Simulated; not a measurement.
# Relaxation of BeCo

The calculation used an electronic-structure code, DFT r2SCAN, scalar-relativistic, plane waves, PAW. Run with 500 eV cutoff, 20×20×20 k-mesh, Gaussian smearing of 0.10 eV, collinear spin.

What was changed: biaxial strain in the a-b plane, c and atoms relaxed: +2.0 %.

With moments and this functional the run may sit in a state above the lowest one.

Command:

```bash
dft run input.yaml --threads 1 --pin off --max-ram 2560MiB --backend cpu --events-out ev --progress --plain --runs-dir out
```

Input:

```yaml
crystal:
  lattice:
    - [2.6243150297, 0.0, 0.0]
    - [0.0, 2.6243150297, 0.0]
    - [0.0, 0.0, 2.5419835778]
  atoms:
    - { symbol: Be, position: [0.0, 0.0, 0.0] }
    - { symbol: Co, position: [0.5, 0.5, 0.5], spin: 0.56 }
basis:
  ecutwfc: 500
kpoints:
  mp_grid: { grid: [20, 20, 20] }
hamiltonian:
  xc: r2scan
scf:
  occupations: { method: gaussian, width: 0.1 }
output:
  forces: true
  stress: true
  eigenvalues: true
  populations: true
magnetization:
  spin_polarized: true
relax:
  adjacent_minimum: "off"
  f_tol: 0.008
  max_steps: 40
  cell: { stress_tol: 0.015, fix: [a, b, gamma] }
```

F is the free energy. Steps run on the plane waves of an earlier cell, but the last one, and at times one on the way, on a freshly chosen basis, so a repeated geometry can differ a little in energy. The held parts of the cell keep their stress, so P needn't end at zero.

Steps:

| step | F − F(1) (eV) | largest force component (eV/Å) | V (Å³/atom) | P (GPa) |
| --- | --- | --- | --- | --- |
| 1 | 0.0000 | 0.000 | 8.753 | -4.99 |
| 2 | -0.0006 | 0.000 | 8.727 | -4.39 |
| 3 | -0.0009 | 0.000 | 8.693 | -3.58 |
| 4 | -0.0009 | 0.000 | 8.694 | -3.60 |
| 5 | -0.0008 | 0.000 | 8.694 | -3.61 |

Relaxed structure:

```yaml
crystal:
  lattice:
    - [2.62432, 0.00000, 0.00000]
    - [0.00000, 2.62432, 0.00000]
    - [0.00000, 0.00000, 2.52469]
  atoms:
    - { symbol: Be, position: [0.00000, 0.00000, 0.00000] }
    - { symbol: Co, position: [0.50000, 0.50000, 0.50000] }
```

It takes space group P4/mmm (No. 123, tetragonal). Conventional cell: a = 2.624 Å, b = 2.624 Å, c = 2.525 Å, α = 90.00°, β = 90.00°, γ = 90.00°. Be (site symmetry 4/mmm) has 8 Co at 2.24 Å and 2 Be at 2.52 Å as nearest neighbours. Co (site symmetry 4/mmm) has 8 Be at 2.24 Å and 2 Co at 2.52 Å as nearest neighbours.

The run converged. The run took 4.9 min on 1 thread of Arm Neoverse V2, with other jobs on the host, peak memory 0.72 GiB.